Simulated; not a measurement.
Polymorphs of MnGe

All numbers below come from an electronic-structure code, DFT PBE, scalar-relativistic, plane waves, PAW. Settings: cutoff 420 eV, Γ-centred meshes no coarser than 0.19 Å⁻¹ for metals and 0.3 Å⁻¹ for insulators (2π included), Gaussian smearing.

These are static lattice energies at zero pressure. Larger cells and other orderings weren't all tried, so the list isn't exhaustive. For metals, differences of a few meV/atom aren't resolved. Magnetic atoms first started from parallel or listed moments, and other orders weren't tried. The functional can misorder magnetic and non-magnetic phases.

```csv
#,started from,space group,atoms,V (Å³/atom),ΔE (meV/atom),gap on mesh (eV),net m per atom / largest site m (μB)
1,database cell,P2_13 (No. 198),8,13.5,0,0.00,1.00 / 2.10
2,CuAu (L1_0) type,P4/mmm (No. 123),2,13.4,224,0.00,0.99 / 2.04
```

The lowest structure: Space group P2_13 (No. 198), cubic, a = 4.758 Å. Around Mn lie 4 Ge at 2.42–2.49 Å, 3 Ge at 2.67 Å and 6 Mn at 2.92 Å; Ge is coordinated by 4 Mn at 2.42–2.49 Å, 3 Mn at 2.67 Å and 6 Ge at 2.95 Å. Its energy against the elements is -0.10 eV/atom. The zero of energy is the lowest elemental structures computed at the same level; no fitted shifts are applied.

```xyz
8
Lattice="4.7577 0.0000 0.0000 0.0000 4.7577 0.0000 0.0000 0.0000 4.7577" Properties=species:S:1:pos:R:3 pbc="T T T"
Mn    3.0284    0.6495    1.7293
Mn    0.6495    1.7293    3.0284
Mn    1.7293    3.0284    0.6495
Mn    4.1081    4.1081    4.1081
Ge    1.6317    4.0105    3.1260
Ge    4.0105    3.1260    1.6317
Ge    3.1260    1.6317    4.0105
Ge    0.7471    0.7471    0.7471
```

The second: Space group P4/mmm (No. 123), tetragonal, a = 2.776 Å, c = 3.477 Å. Mn is coordinated by 8 Ge at 2.62 Å and 4 Mn at 2.78 Å; around Ge lie 8 Mn at 2.62 Å and 4 Ge at 2.78 Å.

Timing: 7 of the runs behind this (inputs of 2 to 29 atoms) needed 1.4 s to 8.4 min of wall time each (median 3.8 min), on 1 to 10 threads of various Arm Neoverse and Intel Xeon processors (where recorded). Launch command of the longest: `dft run input.yaml --threads 2 --pin off --max-ram 5120MiB --backend cpu --events-out ev --progress --plain --runs-dir out`. Some hosts were shared, and the program was a development build.
